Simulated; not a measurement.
**Hf2SnC: properties at the relaxed cell**

An exercise on one series of results from a longer session: the logs are not shown, and one member is left open.

Program: an electronic-structure code. Level of theory: DFT PBE, scalar-relativistic, plane waves, PAW. These are calculated values, not measurements.

### The system as given

It takes space group P6_3/mmc (No. 194, hexagonal). The conventional cell has a = 3.345 Å, b = 3.345 Å, c = 14.485 Å, α = 90.00°, β = 90.00°, γ = 120.00°. Hf (site symmetry 3m) is surrounded by 3 C at 2.29 Å. Sn (site symmetry -6m2) is surrounded by 6 Hf at 3.08 Å and 6 Sn at 3.35 Å. C (site symmetry -3m) is surrounded by 6 Hf at 2.29 Å.

Structure file:

```cif
data_structure
_symmetry_space_group_name_H-M 'P6_3/mmc'
_symmetry_Int_Tables_number 194
_cell_length_a 3.3455
_cell_length_b 3.3455
_cell_length_c 14.4847
_cell_angle_alpha 90.000
_cell_angle_beta 90.000
_cell_angle_gamma 120.000
_cell_volume 140.40
loop_
_atom_site_label
_atom_site_type_symbol
_atom_site_symmetry_multiplicity
_atom_site_Wyckoff_symbol
_atom_site_fract_x
_atom_site_fract_y
_atom_site_fract_z
_atom_site_occupancy
Hf1 Hf 4 f 0.33333 0.66667 0.08460 1
Sn1 Sn 2 d 0.33333 0.66667 0.75000 1
C1 C 2 a 0.00000 0.00000 0.00000 1
```

It goes back to an entry of the Materials Project, which need not be the stable form.

It is the result of an earlier relaxation at this level (volume 17.55 Å³/atom; gap on the mesh: none (metal)).

Set-up of the first run:

Input file input.yaml:

```yaml
crystal:
  lattice:
    - [3.3454673442, 0.0, 0.0]
    - [-1.6727336721, 2.8972597076, 0.0]
    - [0.0, 0.0, 14.4846952213]
  atoms:
    - { symbol: Hf, position: [0.3333333333, 0.6666666667, 0.0845995291] }
    - { symbol: Hf, position: [0.6666666667, 0.3333333333, 0.5845995291] }
    - { symbol: Hf, position: [0.6666666667, 0.3333333333, 0.9154004709] }
    - { symbol: Hf, position: [0.3333333333, 0.6666666667, 0.4154004709] }
    - { symbol: Sn, position: [0.3333333333, 0.6666666667, 0.75] }
    - { symbol: Sn, position: [0.6666666667, 0.3333333333, 0.25] }
    - { symbol: C, position: [0.0, 0.0, 0.0] }
    - { symbol: C, position: [0.0, 0.0, 0.5] }
basis:
  ecutwfc: 420
kpoints:
  mp_grid: { grid: [12, 12, 4] }
hamiltonian:
  xc: pbesol
scf:
  occupations: { method: gaussian, width: 0.1 }
output:
  forces: true
  stress: true
  eigenvalues: true
relax:
  adjacent_minimum: "off"
  f_tol: 0.005
  max_steps: 50
  cell: { stress_tol: 0.05 }
```

On the command line:

```sh
$ dft run input.yaml --threads 2 --pin off --max-ram 5120MiB --backend cpu --events-out ev --progress --plain --runs-dir out
```

Among the steps run: The cell under PBEsol; The cell under PBE+D3(BJ); Relaxing with LDA; The cell under r2SCAN.

One of the session's tables, all rows but one given; the rest of the session is left out.

It belongs to the step «Relaxed cells side by side». 

```
functional  a (Å)  b (Å)   c (Å)  volume (Å³/atom)
       PBE  3.345  3.345  14.485             17.55
    PBEsol      ?      ?       ?                 ?
PBE+D3(BJ)  3.312  3.312  14.377             17.07
       LDA  3.282  3.282  14.192             16.55
    r2SCAN  3.336  3.336  14.380             17.32
```

**Question.** Estimate the row for PBEsol.

As computed: a (Å): 3.306; b (Å): 3.306; c (Å): 14.333; volume (Å³/atom): 16.96. In the column «a (Å)» it lies between LDA (3.282) and PBE+D3(BJ) (3.312).

Caveats from the session: Warnings in the runs' records: eigensolver not converged.

Wall time of the runs with 8 atoms in the input, where recorded: PBE+D3(BJ) cell relaxation, 2.3 min; PBEsol cell relaxation, 2.7 min; PBE cell relaxation, 3 min; LDA cell relaxation, 3.3 min; r2SCAN cell relaxation, 5.2 min. They ran on 2 threads of Intel Xeon at 2.7 GHz. Each time covers all that its run computed. The hosts were shared with other jobs. The program was a development build.
